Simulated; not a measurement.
A plane-wave DFT run (scalar-relativistic PAW potentials unless the input names others): input and command.

```yaml
crystal:
  lattice:
    - [2.7200250911, 0.0, 0.0]
    - [-1.3600125456, 2.3556108278, 0.0]
    - [0.0, 0.0, 4.2967694974]
  atoms:
    - { symbol: Ru, position: [0.3605904365, 0.6661644687, 0.2488335643] }
    - { symbol: Ru, position: [0.6394095635, 0.3338355313, 0.7511664357] }
basis:
  ecutwfc: 420
kpoints:
  mp_grid: { grid: [1, 1, 1] }
hamiltonian:
  xc: pbe
scf:
  occupations: { method: gaussian, width: 0.15 }
  max_iter: 75
output:
  forces: true
  eigenvalues: true
  stress: true
```

```bash
dft run input.yaml --threads 2 --pin off --max-ram 5120MiB --backend cpu --events-out ev --progress --plain --runs-dir out
```

Abridged log:
```
Basis set: ecut = 420 eV, 537 PW (Γ), exchange–correlation on 40×40×60 points (8 copies of the dense FFT grid, shifted against one another)
Bands: 20, of which v1, the nominal top of the filled ones, is band 16 counted from 1 (15 counted from 0)
Symmetry: 2 space group operations
k-points: 1
SCF iter   1: F=—  HF=-11758.576863 eV  |F-HF|=—  |Δ(HF+E_count)|=         —  Δρ=2.37e-1  dr2=7.24e0  ethr=1.77e-3  ⟨swp⟩=5.0  Hψ=80  notcnv=0
SCF iter   2: F=—  HF=-11756.827430 eV  |F-HF|=—  |Δ(HF+E_count)|=    1.75e0  Δρ=1.27e-1  dr2=1.42e0  ethr=1.77e-3  ⟨swp⟩=3.0  Hψ=51  notcnv=0
SCF iter   3: F=—  HF=-11756.570532 eV  |F-HF|=—  |Δ(HF+E_count)|=   2.57e-1  Δρ=4.99e-2  dr2=2.83e-1  ethr=1.77e-3  ⟨swp⟩=3.0  Hψ=44  notcnv=0
SCF iter   4: F=—  HF=-11756.547325 eV  |F-HF|=—  |Δ(HF+E_count)|=   2.32e-2  Δρ=2.68e-2  dr2=6.91e-2  ethr=8.84e-4  ⟨swp⟩=1.0  Hψ=20  notcnv=0
SCF iter   5: F=—  HF=-11756.542771 eV  |F-HF|=—  |Δ(HF+E_count)|=   4.55e-3  Δρ=1.20e-2  dr2=2.14e-2  ethr=2.16e-4  ⟨swp⟩=1.0  Hψ=20  notcnv=0
SCF iter   6: F=—  HF=-11756.540160 eV  |F-HF|=—  |Δ(HF+E_count)|=   2.61e-3  Δρ=3.55e-3  dr2=1.23e-3  ethr=6.69e-5  ⟨swp⟩=1.0  Hψ=20  notcnv=0
SCF iter   7: F=—  HF=-11756.540104 eV  |F-HF|=—  |Δ(HF+E_count)|=   5.60e-5  Δρ=9.30e-4  dr2=7.90e-5  ethr=3.85e-6  ⟨swp⟩=1.0  Hψ=20  notcnv=0
SCF iter   8: F=—  HF=-11756.540102 eV  |F-HF|=—  |Δ(HF+E_count)|=   2.59e-6  Δρ=6.56e-4  dr2=4.86e-5  ethr=2.47e-7  ⟨swp⟩=2.0  Hψ=36  notcnv=0
SCF iter   9: F=—  HF=-11756.540104 eV  |F-HF|=—  |Δ(HF+E_count)|=   2.20e-6  Δρ=2.58e-4  dr2=6.28e-6  ethr=1.52e-7  ⟨swp⟩=1.0  Hψ=20  notcnv=0
SCF iter  10: F=—  HF=-11756.540104 eV  |F-HF|=—  |Δ(HF+E_count)|=   1.05e-7  Δρ=7.49e-5  dr2=4.32e-7  ethr=1.96e-8  ⟨swp⟩=1.0  Hψ=20  notcnv=0
SCF iter  11: F=-11756.540104 eV  HF=-11756.540104 eV  |F-HF|=2.96e-8  |Δ(HF+E_count)|=   5.36e-8  Δρ=2.27e-5  dr2=6.52e-8  ethr=3.13e-10  ⟨swp⟩=4.0  Hψ=74  notcnv=0
SCF 1 converged in 11 iterations: F = -11756.540104 eV  dr2 = 6.52e-8
SCF converged after 11 iterations
Free energy (F): -11756.540104 eV
Harris-Foulkes:  -11756.540104 eV  (|F-HF|=2.96e-8)
Internal energy: -11756.366031 eV  (E = F + TS)
E sigma→0 (E₀):  -11756.453068 eV
Entropy (-TS):   -0.174073 eV (-87.036 meV/atom)
Fermi energy:    22.631338 eV
--- Forces (eV/Å), atoms counted from 1 ---
  atom   1  Ru     0.87936691    -0.72764904    -1.03049625
  atom   2  Ru    -0.87936691     0.72764904     1.03049625
--- Stress (GPa, compression-positive) ---
       85.687622      26.875049      -1.795117
       26.875104     120.894469      -0.575664
       -1.795431      -0.575552     -51.521072
  P = ⅓ Tr σ = 51.6870 GPa (516.870 kbar)
```

Q: What is wrong with this input?

A: The fault is one k-point for a small cell (kpoints.mp_grid.grid: [12, 12, 8] → [1, 1, 1], the first being the value of the sound run). Setting it back cures it. The run converged all the same, with an energy at zero smearing 428 meV/atom above the reference's, pressure 51.69 GPa, largest force 1.538 eV/Å, gap on the mesh 0.08 eV, so convergence alone doesn't show that an input is right. A reference run from the same start on usual settings converged with pressure 1.02 GPa, largest force 1.041 eV/Å, no gap on the mesh.

Time: 0.3 s on 2 threads of Arm Neoverse V1, with other jobs on the host, peak memory 0.24 GiB.